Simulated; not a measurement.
What moves the field gradients of Na3InCl6?

Cell of run 1: a Materials Project structure (computed, not necessarily an observed phase).

Space group P-31c (No. 163); a = 6.8924, c = 12.3946 Å, γ = 120.00°.

| site | Wyckoff | site symmetry | x | y | z |
| --- | --- | --- | --- | --- | --- |
| Na1 | 4f | 3.. | 0.3333 | 0.6667 | 0.0394 |
| Na3 | 2a | 3.2 | 0.0000 | 0.0000 | 0.7500 |
| In | 2d | 3.2 | 0.3333 | 0.6667 | 0.7500 |
| Cl | 12i | 1 | 0.3630 | 0.0461 | 0.1283 |

One atom of each set is listed.

All runs are DFT with the program (plane waves and PAW, scalar-relativistic unless spin–orbit coupling is named, Γ-centred meshes, Fermi–Dirac smearing where given) in this cell.

Run 1: PBE, atoms as given; 420 eV, 5×5×3 k-points, smearing 0.02 eV.
Run 2: r2SCAN, atoms as given; 500 eV, 5×5×3 k-points, smearing 0.02 eV.
Run 3: PBE, gradients read without the response of the cores, atoms as given; 420 eV, 5×5×3 k-points, smearing 0.02 eV.

```tsv
run	Na1 V_zz (η)	Na3 V_zz (η)	In V_zz (η)	Cl V_zz (η)
1	0.21 (0.00)	0.11 (0.00)	-1.13 (0.00)	11.12 (0.23)
2	0.24 (0.00)	0.10 (0.00)	-1.10 (0.00)	10.45 (0.21)
3	?	?	?	?
```

V_zz in 10²¹ V/m².

(1) Estimate the row of run 3.

## Answers

(1) Na1: 0.21 (0.00); Na3: 0.11 (0.00); In: -1.21 (0.00); Cl: 10.94 (0.23). It lies nearest to run 1, from whose tensors on these sites it differs by 0.18 at most (largest principal value of the difference, on Cl). Taken one at a time, the functional (r2SCAN with its higher cutoff) moves the tensors on these sites by up to 0.67 (largest principal value of the change, on Cl), the response of the cores by 0.18 (Cl).

Without spin–orbit coupling (the program notes it for In) the gradients can shift by some per cent, and by up to a factor of two, as the program warns.

Run times: 3 timed runs behind this (inputs of 20 atoms) took 39 to 76 s of wall time each, on one thread of Intel Xeon Platinum 8488C (Sapphire Rapids). Launch command: `dft run input.yaml --threads 1 --pin off --max-ram 2560MiB --backend cpu --events-out ev --progress --plain --runs-dir out`. The hosts were shared with other jobs. The program was a development build.
